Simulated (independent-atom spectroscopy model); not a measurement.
Neutron scattering length density of LaCuSn

Material: LaCuSn, density 7.074 g/cm³ (from a DFT-relaxed cell). Calculated from tabulated bound coherent scattering lengths (real part) and cross sections, with absorption scaled as 1/v; nuclear scattering only.

Input settings:

```yaml
task: "neutron"
elements: ["La", "Cu", "Sn"]
counts: [1, 1, 1]
density: 7.074   # g/cm^3
wavelength: 2.36   # A
hydrogen: "none present"
```

Wavelength 2.36 Å.

- Scattering length density: 2.94 × 10⁻⁶ Å⁻²
- Critical q: 0.0122 Å⁻¹
- Absorption coefficient: 0.233 cm⁻¹
- Incoherent coefficient: 0.0226 cm⁻¹
- N × coherent cross section (no crystal structure): 0.277 cm⁻¹
- 1/e length, absorption and incoherent: 39.1 mm
- X-ray scattering length density at Cu Kα (rₑNΣf₁, Henke): 49.6 × 10⁻⁶ Å⁻²
